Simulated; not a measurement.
# TlBr (Fm-3m): elasticity against pressure

```
CELL_PARAMETERS angstrom
0.00000 3.27994 3.27994
3.27994 0.00000 3.27994
3.27994 3.27994 0.00000
ATOMIC_POSITIONS crystal
Tl 0.00000 0.00000 0.00000
Br 0.50000 0.50000 0.50000
```

This is the zero-pressure cell. At each pressure cell and atoms are relaxed in this structure, and the constants are slopes of the stress at strains of ±0.005 with relaxed ions (the coefficients that govern stability under load). Level: PBEsol, PAW on the program's default frozen-core files (fitted under PBE), scalar-relativistic; k mesh 6×6×6, strains of ±0.005, fixed occupations, cutoff 420 eV. P is the pressure of the relaxed cell, less that of this one.

```csv
P (GPa),V/V₀,C11 (GPa),C12 (GPa),C44 (GPa)
0.00,1.0000,48.6,7.2,3.1
1.03,0.9571,61.5,8.4,2.2
2.00,?,?,?,?
3.99,0.8735,96.0,11.4,-0.2
7.00,0.8180,128.6,14.1,-2.7
10.00,0.7768,159.8,16.6,-5.2
14.96,0.7261,209.3,20.4,-9.2
```

Problem. Does the bulk modulus from the constants agree with the pressure-volume curve?

Solution. A third-order Birch-Murnaghan fit to the volumes shown (F against f, f = [(V₀/V)^(2/3) − 1]/2) gives B₀ = 21.1 GPa and B′ = 4.9. Its −V dP/dV stands beside (C11 + 2C12)/3:

| P (GPa) | from P(V) | from the constants |
| --- | --- | --- |
| 0.00 | 21.1 | 21.0 |
| 1.03 | 26.1 | 26.1 |
| 3.99 | 39.4 | 39.6 |
| 7.00 | 52.2 | 52.3 |
| 10.00 | 64.6 | 64.4 |
| 14.96 | 84.5 | 83.4 |

Problem. What are the pressure derivatives at zero pressure?

Solution. Slopes at V₀ of quadratic fits in −ln(V/V₀) through the first four rows shown, divided by B₀: dC11/dP = 12.1, dC12/dP = 1.1, dC44/dP = -0.7. The mean slopes up to 4.0 GPa are 11.9, 1.0, -0.8; curvature and scatter of the constants part the two. The combination (dC11/dP + 2 dC12/dP)/3 = 4.8 stands against B′.

Problem. Fill the row at 2.00 GPa.

Solution. Cubic fits in −ln(V/V₀) through all rows shown give C11 = 73.2, C12 = 9.4, C44 = 1.4 GPa. Computed: V/V₀ = 0.9248, C11 (GPa) = 73.2, C12 (GPa) = 9.4, C44 (GPa) = 1.4.

Problem. Does a shear stiffness soften?

Solution. C44 goes from 3.1 to -9.2 GPa; (C11 − C12)/2 goes from 20.7 to 94.4 GPa. The lattice turns mechanically unstable between 2.0 and 4.0 GPa, where the matrix gains a negative eigenvalue.

Caveats: the structure is a database entry and needn't be the stable phase; no other phase was computed; many crystals of this kind change structure within this range, and rows or crossings beyond such a change describe a metastable lattice; frozen-core PAW files fitted under PBE, their cores solved anew for the functional of the run; no spin-orbit coupling on heavy atoms; phonons weren't checked at these pressures.

Wall-clock times with 2 atoms in the input: PBEsol relaxation (7 runs), 4.7 to 21 s each; PBEsol elastic-constant run (7 runs), 7.6 to 11 s each. They ran on one thread of Arm Neoverse V1. Launch command: `dft run input.yaml --threads 1 --pin off --max-ram 3072MiB --backend cpu --events-out ev --progress --plain --runs-dir out`. The times give a sense of scale, and aren't a controlled comparison. The hosts were shared, so the times are rough. The program was a development build.
